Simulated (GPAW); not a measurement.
# TiO2 (P4_2/mnm) in GPAW: notebook

Aim: see how the results for TiO2 move with the level of theory and the settings. Levels: LDA, optB88-vdW, PW91. Tasks: equation of state, band structure.

All numbers are computed with GPAW 26.7.0; they aren't measurements. Logs are shortened: lines on timing, memory, paths and dates and some standing lists are left out, and cuts for length are marked. The log counts tension as positive stress, the text compression.

**The experiment to reproduce.**

From “Shallow Valence Band of Rutile GeO2 and P-type Doping”, 2020, arxiv:2011.08928, for a bulk crystal of TiO2 at 1.6 K: band gap 3.03 eV (direct).

The results are compared with them further down.

### Step 1. The crystal as given

The structure is tetragonal, space group P4_2/mnm (No. 136). The conventional cell has a = 4.600 Å, b = 4.600 Å, c = 2.959 Å, α = 90.00°, β = 90.00°, γ = 90.00°. Ti (site symmetry mmm) has 6 O at 1.95 to 1.98 Å as nearest neighbours. O (site symmetry m2m) is surrounded by 3 Ti at 1.95 to 1.98 Å.

The cell is a database's computed one.

### Step 2. Equation of state, LDA

run.py reads:

```python
from ase.eos import EquationOfState
from ase.io import Trajectory
from ase.spacegroup import crystal
from ase.units import GPa
from gpaw import GPAW, PW

# Ti 2b
# O 4g
atoms = crystal(['Ti', 'O'],
                basis=[[0.0, 0.0, 0.5],
                       [0.30432132, 0.30432132, 0.5]],
                spacegroup=136, setting=1,  # P4_2/mnm
                cellpar=[4.59983732, 4.59983732, 2.95921356, 90.0, 90.0, 90.0],
                primitive_cell=True)

traj = Trajectory('eos.traj', 'w')
volumes, energies = [], []
for x in [0.94, 0.96, 0.98, 1.0, 1.02, 1.04, 1.06]:
    a = atoms.copy()
    a.set_cell(atoms.cell * x**(1 / 3), scale_atoms=True)
    calc = GPAW(mode=PW(1600),
                xc='LDA',
                kpts={'size': (4, 4, 6), 'gamma': True},
                occupations={'name': 'fermi-dirac', 'width': 0.05},
                setups='hgh',
                nbands=-19,
                convergence={'density': 1e-05, 'energy': 1e-05},
                maxiter=150,
                txt=f'eos-{x:.2f}.txt')
    a.calc = calc
    energies.append(a.get_potential_energy(force_consistent=True))
    volumes.append(a.get_volume())
    p = -a.get_stress()[:3].mean() / GPa
    calc.write(f'eos-{x:.2f}.gpw')
    traj.write(a)
    print(f'{x:.2f} {volumes[-1]:10.4f} A^3 {energies[-1]:14.6f} eV {p:9.3f} GPa', flush=True)

v0, e0, B = EquationOfState(volumes, energies, eos='birchmurnaghan').fit()
print(f'V0 = {v0:.4f} A^3, E0 = {e0:.6f} eV, B0 = {B / GPa:.2f} GPa')
```

Potentials or basis: HGH pseudopotentials, pw.

The run is started by

```console
> OMP_NUM_THREADS=1 python run.py
```

Log:

```text
__  _  _
 | _ |_)|_||  |
 |__||  | ||/\| - 26.7.0

Input parameters:
  mode=PW(ecut=1600.0),
  convergence={'density': 1e-05, 'energy': 1e-05},
  kpts=MonkhorstPack(size=(4, 4, 6), gamma=True),
  maxiter=150,
  nbands=-19,
  occupations=Occupations(name='fermi-dirac', width=0.05),
  setups={'default': 'hgh'},
  xc=XC(name='LDA')

Diagonalizing LCAO Hamiltonian
Converting LCAO to pw mode
    .----------.
   /|          |
  / |          |
 *  |      O   |
 |  .O---------.
 Ti/  O       /
 |/     TiO  /
 *----------*

Atoms  # Å, Bohr magnetons
|   | symbol |        x |        y |        z |    initial magnetic moments |
|---|--------|----------|----------|----------|-----------------------------|
| 0 |     Ti | 0.000000 | 0.000000 | 1.449402 | ( 0.0000,  0.0000,  0.0000) |
| 1 |     Ti | 2.252968 | 2.252968 | 0.000000 | ( 0.0000,  0.0000,  0.0000) |
| 2 |      O | 1.371253 | 1.371253 | 1.449402 | ( 0.0000,  0.0000,  0.0000) |
| 3 |      O | 3.134684 | 3.134684 | 1.449402 | ( 0.0000,  0.0000,  0.0000) |
| 4 |      O | 0.881716 | 3.624221 | 0.000000 | ( 0.0000,  0.0000,  0.0000) |
| 5 |      O | 3.624221 | 0.881716 | 0.000000 | ( 0.0000,  0.0000,  0.0000) |

Unit cell  # Å
| periodic |        x |        y |        z |  lengths |    angles |
|----------|----------|----------|----------|----------|-----------|
|      yes | 4.505937 | 0.000000 | 0.000000 | 4.505937 | 90.000000 |
|      yes | 0.000000 | 4.505937 | 0.000000 | 4.505937 | 90.000000 |
|      yes | 0.000000 | 0.000000 | 2.898804 | 2.898804 | 90.000000 |

Number of symmetries: 8
Symmetry operations  # r_c * U_cc + t_c -> r_c
|   | kind |            matrix            |
|---|------|------------------------------|
| 0 |  E   |  1, 0, 0,  0, 1, 0,  0, 0, 1 |
| 1 |  σ   |  1, 0, 0,  0, 1, 0,  0, 0,-1 |
| 2 |  σ   |  0, 1, 0,  1, 0, 0,  0, 0, 1 |
| 3 |  C2  |  0, 1, 0,  1, 0, 0,  0, 0,-1 |
| 4 |  σ   |  0,-1, 0, -1, 0, 0,  0, 0, 1 |
| 5 |  C2  |  0,-1, 0, -1, 0, 0,  0, 0,-1 |
| 6 |  C2  | -1, 0, 0,  0,-1, 0,  0, 0, 1 |
| 7 |  i   | -1, 0, 0,  0,-1, 0,  0, 0,-1 |

BZ-sampling:
  Number of BZ points: 96
  Number of IBZ points: 28

  Monkhorst-Pack size: [4, 4, 6]
  Monkhorst-Pack shift: [0.125, 0.125, 0.08333333333333333]

K-points  # in reciprocal-cell coordinates
|     |                                coordinates |     weight |
|-----|--------------------------------------------|------------|
|   0 | (  0.00000000,   0.00000000,   0.00000000) | 0.01041667 |
|   1 | (  0.00000000,   0.00000000,   0.16666667) | 0.02083333 |
|   2 | (  0.00000000,   0.00000000,   0.33333333) | 0.02083333 |
|   3 | (  0.00000000,   0.00000000,   0.50000000) | 0.01041667 |
|   4 | (  0.25000000,  -0.25000000,   0.00000000) | 0.02083333 |
|   5 | (  0.25000000,  -0.25000000,   0.16666667) | 0.04166667 |
|   6 | (  0.25000000,  -0.25000000,   0.33333333) | 0.04166667 |
|   7 | (  0.25000000,  -0.25000000,   0.50000000) | 0.02083333 |
|   8 | (  0.25000000,   0.00000000,   0.00000000) | 0.04166667 |
|   9 | (  0.25000000,   0.00000000,   0.16666667) | 0.08333333 |
| ... |                                            |            |
|  27 | (  0.50000000,   0.50000000,   0.50000000) | 0.01041667 |

Plane wave coefficients: 8584
Cutoff: 1600.0 eV

Spin-components: 1 (collinear spins)
Bands:           35
Projectors:      20
Spin-degeneracy: 2
Datatype:        complex128

Parallelization:
  kpt:    1
  domain: 1
  band:   1

Density:
  Valence electrons: 32.0
  Components: 1
  Grid points: [42 42 27]
  Charge: 0.0  # |e|

Potential:
  Grid points: [42 42 27]

species:
  HGH setup for Ti
      Valence Z=4, rloc=0.72000
      Local part coeffs: zeros
      Projectors:
          l=0, rc=0.52841
          l=1, rc=0.79115
          l=2, rc=0.40871
      Diagonal coefficients of nonlocal parts:
          l=0:  1.86661,  1.44023,  3.65817
          l=1:  0.96792,  0.26069
          l=2: -4.82646

    LCAO basis set for Ti:
      Name: atompaw.sz
      This basis set was not loaded from a file
      Number of radial functions: 2
      Number of spherical harmonics: 6
        l=0, rc=8.9500 Bohr: 1s e=-0.164 f=2.000
        l=2, rc=8.9500 Bohr: 1d e=-0.159 f=2.000
      Number of RI-basis functions 0

  HGH setup for O
      Valence Z=6, rloc=0.24762
      Local part coeffs: -16.58032, 2.39570
      Projectors:
          l=0, rc=0.22179
          l=1, rc=0.25683
      Diagonal coefficients of nonlocal parts:
          l=0: 18.26692
          l=1:  0.00000

    LCAO basis set for O:
      Name: atompaw.sz
      This basis set was not loaded from a file
      Number of radial functions: 2
      Number of spherical harmonics: 4
        l=0, rc=8.9500 Bohr: 1s e=-0.871 f=2.000
        l=1, rc=8.9500 Bohr: 1p e=-0.338 f=4.000
      Number of RI-basis functions 0

Reference energy: 0.000000  # eV

eigensolver:
  PPCG
  Converge bands: occupied
  niter=2

density mixing:
  MSR1-Mixer
  Pratt-step length: 0.05
  Maximum mixing coefficient: 0.75
  Old densities: 10
  SVD Regularization: 0.005
  Good broyden scale: 1.0
  Trust region scale: 1.0
  Backstep threshold: 4.0
  History deletion threshold: 6.0
  Fourier metric: weight=20.0, sigma=0.015

occupation numbers:
  Fermi-Dirac:
    width: 0.0500  # eV

poisson solver:
  ecut: 12800.0  # eV

xc functional:
  name: None

convergence criteria:
- Maximum integral of absolute [dens]ity change: 1e-05 electrons / valence electron
- Maximum [total energy] change in last 3 cyles: 1e-05 eV / valence electron
- Maximum integral of absolute [eigenst]ate change: 4e-08 eV^2 / valence electron
maximum number of iterations: 150

SCF iterations
|iter     | |      energy | eigst |  dens |
|---------|-|-------------|-------|-------|
|iter:   1| |-1951.243286 | +0.54 |       |
|iter:   2| |-1949.319736 | -1.02 | -0.65 |
|iter:   3| |-1944.782354 | -0.47 | -0.71 |
|iter:   4| |-1944.708047 | -2.32 | -1.32 |
|iter:   5| |-1944.702324 | -2.71 | -1.52 |
|iter:   6| |-1944.699485 | -3.97 | -2.30 |
|iter:   7| |-1944.699793 | -4.68 | -2.75 |
|iter:   8| |-1944.699670c| -5.39 | -3.07 |
|iter:   9| |-1944.699678c| -6.43 | -3.58 |
|iter:  10| |-1944.699677c| -6.90 | -3.96 |
|iter:  11| |-1944.699676c| -7.64c| -4.28 |
|iter:  12| |-1944.699676c| -8.16c| -4.95 |
|iter:  13| |-1944.699676c| -9.06c| -5.62c|

Converged in 13 steps
Energy contributions relative to reference atoms: (reference = 0.000000)

Energy contributions:
  Kinetic:        1616.401058
  Coulomb:       -2918.562943
  Zero:           -197.523066
  External:          0.000000
  Xc:             -445.014726
  Entropy:          -0.000000
  Spinorbit:         0.000000
  ----------------------------
  Free energy:   -1944.699676
  Extrapolated:  -1944.699676

dipole moment: (-9.011873, -9.011873, -23.190436)  # |e|*Ang

Fermi level: 5.270
Eigenvalues  # (at kpt = [0.000, 0.000, 0.000])
| band index |      eig [eV] | occ [0-2] |
|------------|---------------|-----------|
|          0 |       -14.207 |     2.000 |
|        ... |               |           |
|          8 |         0.113 |     2.000 |
|          9 |         1.503 |     2.000 |
|         10 |         1.503 |     2.000 |
|         11 |         2.157 |     2.000 |
|         12 |         3.670 |     2.000 |
|         13 |         3.952 |     2.000 |
[... 8 lines left out ...]
|         22 |         9.622 |     0.000 |
|         23 |        11.623 |     0.000 |
|        ... |               |           |
|         34 |        24.025 |     0.000 |

Gap: 2.012 eV
Transition (v -> c):
  (s=0, k=0, n=15, [0.00, 0.00, 0.00]) -> (s=0, k=0, n=16, [0.00, 0.00, 0.00])
No difference between direct/indirect transitions

Stress tensor  # eV/Ang^3
|        x |        y |        z |
|----------|----------|----------|
| 0.196618 | 0.000001 | 0.000000 |
| 0.000001 | 0.196618 | 0.000000 |
| 0.000000 | 0.000000 | 0.202026 |

# Writing to eos-0.94.gpw (mode='')
```

It took 31 min on 1 thread of AMD EPYC 7R13 (Zen 3), shared host; peak memory 0.8 GiB.

What came out:

| Item | Value |
| --- | --- |
| Equilibrium volume | 10.02 Å³/atom (rough: see the caveat) |
| Bulk modulus at fixed shape and positions | 230 GPa (rough) |

Energy against volume, from the lowest point:
| volume (Å³/atom) | energy (meV/atom) |
| --- | --- |
| 9.809 | 3.32 |
| 10.018 | 0.00 |
| 10.227 | 2.93 |
| 10.435 | 11.61 |
| 10.644 | 25.43 |
| 10.853 | 44.53 |
| 11.062 | 67.70 |

Caveat: the k mesh is coarse; the cell was scaled at fixed shape and fractional positions, which overstates the stiffness of a crystal with free parameters, most of all of layers and chains; HGH potentials are hard and often keep d shells in the core, so these values are rough.

(Part 1 of 2 ends here.)
